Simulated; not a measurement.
VO2:

```
CELL_PARAMETERS angstrom
6.01500 -1.84650 0.00000
6.01500 1.84650 0.00000
-1.78036 0.00000 6.16820
ATOMIC_POSITIONS crystal
V 0.09800 0.09800 0.70000
V 0.90200 0.90200 0.30000
V 0.19500 0.19500 0.27500
V 0.80500 0.80500 0.72500
O 0.26200 0.26200 0.62700
O 0.73800 0.73800 0.37300
O 0.06600 0.06600 0.40500
O 0.93400 0.93400 0.59500
O 0.13700 0.13700 0.00900
O 0.86300 0.86300 0.99100
O 0.35800 0.35800 0.27100
O 0.64200 0.64200 0.72900
```

| Quantity | Value |
| --- | --- |
| Program | unnamed code |
| Task | relaxation of cell and atoms |
| Functional | BLYP |
| Dispersion | D4 |
| Potentials or basis | built-in PAW |
| Cutoff | 420 eV (not typed: the program's choice for these potentials) |
| k mesh | 8 × 8 × 5 |
| Occupations | fermi-dirac, width 0.05 eV |
| Spin | collinear spin, ferromagnetic start |
| Starting moments | [2.0, 2.0, 2.0, 2.0, 0.0, 0.0, 0.0, 0.0, 0.0, 0.0, 0.0, 0.0] μB |

At the start: volume 11.42 Å³/atom.

Problem. Where does the relaxation end?

Solution. It ends after 12 steps and the volume is 11.39 Å³/atom (-0.2 %); space group C2/m (No. 12, to 0.05 Å); moment 4.00 μB per cell.

Step by step:
| step | energy change (eV) | largest force (eV/Å) | volume (Å³) |
| --- | --- | --- | --- |
| 1 | 0.0000 | 3.2551 | 137.02 |
| 2 | -0.6897 | 1.7981 | 137.97 |
| 3 | -1.0668 | 0.3894 | 138.14 |
| 4 | -1.0890 | 0.6360 | 136.61 |
| 5 | -1.1267 | 0.1068 | 136.53 |
| 6 | -1.1272 | 0.0947 | 136.73 |
| 7 | -1.1283 | 0.0151 | 136.69 |
| 8 | -1.1283 | 0.0118 | 136.70 |
| 9 | -1.1283 | 0.0009 | 136.70 |
| 10 | -1.1271 | 0.0011 | 136.70 |
| 11 | -1.1273 | 0.0061 | 136.69 |
| 12 | -1.1272 | 0.0060 | 136.69 |

Final structure:
```xyz
12
Lattice="5.9968 -1.8411 -0.0528 5.9968 1.8411 -0.0528 -1.8291 0.0000 6.2061" Properties=species:S:1:pos:R:3 pbc="T T T"
V    -0.0920    0.0000    4.3595
V    10.2564    0.0000    1.7410
V     1.8214    0.0000    1.6918
V     8.3431    0.0000    4.4087
O     2.0141    0.0000    4.0703
O     8.1504    0.0000    2.0303
O     0.0359    0.0000    2.2865
O    10.1286    0.0000    3.8140
O     1.6049    0.0000    0.0172
O     8.5596    0.0000    6.0834
O     3.8311    0.0000    1.7885
O     6.3333    0.0000    4.3120
```

Caveat: the plane-wave basis is chosen anew once the cell has moved, so the energies of steps on either side of that aren't comparable; the pressure holds a Pulay correction of +0.9 GPa for the finite cutoff; the PAW data sets come from PBE, with cores solved anew for the run's functional, which leaves a small shift of forces and pressure.

Time and hardware: the BLYP+D4 cell relaxation behind this (12 atoms in its input) took 16 min on 4 threads of Intel Xeon at 2.5 GHz (Skylake/Cascade Lake), with a peak memory of 1.5 GiB. Launch command: `dft run input.yaml --threads 4 --pin off --max-ram 11264MiB --backend cpu --events-out ev --progress --plain --runs-dir out`. The host was shared, so the time is rough. The program was a development build.
